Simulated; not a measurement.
A plane-wave DFT run (scalar-relativistic PAW potentials unless the input names others): input and command.

```yaml
crystal:
  lattice:
    - [6.4735565976, 0.0, 0.0]
    - [-3.2367782988, 5.6062644663, 0.0]
    - [0.0, 0.0, 3.8102741902]
  atoms:
    - { symbol: Zr, position: [0.4156112582, 0.4156112582, 0.0] }
    - { symbol: Zr, position: [0.5843887418, 0.0, 0.0] }
    - { symbol: Zr, position: [0.0, 0.5843887418, 0.0] }
    - { symbol: P, position: [0.6666666667, 0.3333333333, 0.5] }
    - { symbol: P, position: [0.3333333333, 0.6666666667, 0.5] }
    - { symbol: P, position: [0.0, 0.0, 0.0] }
    - { symbol: Ru, position: [0.7555550952, 0.7555550952, 0.5] }
    - { symbol: Ru, position: [0.2444449048, 0.0, 0.5] }
    - { symbol: Ru, position: [0.0, 0.2444449048, 0.5] }
basis:
  ecutwfc: 420
kpoints:
  mp_grid: { grid: [6, 6, 10] }
hamiltonian:
  XC: pbe
scf:
  occupations: { method: gaussian, width: 0.1 }
  max_iter: 75
output:
  forces: true
  eigenvalues: true
  stress: true
```

```bash
dft run input.yaml --threads 2 --pin off --max-ram 5120MiB --backend cpu --events-out ev --progress --plain --runs-dir out
```

Question: Will this input run?

Answer: The program refuses it, because of a misspelt key (the key hamiltonian.xc typed as XC). With the key spelt rightly it is accepted.

Abridged log:
```
Error: YAML parse error: error: line 21 column 3: unknown field `XC`, expected one of xc, dispersion, noncollinear_xc, pseudopotentials, hubbard, deformation_potential_offset, integrals
  --> <input>:21:3
   |
19 |   mp_grid: { grid: [6, 6, 10] }
20 | hamiltonian:
21 |   XC: pbe
   |   ^ unknown field `XC`, expected one of xc, dispersion, noncollinear_xc, pseudopotentials, hubbard, deformation_potential_offset, integrals
22 | scf:
23 |   occupations: { method: gaussian, width: 0.1 }
   |
```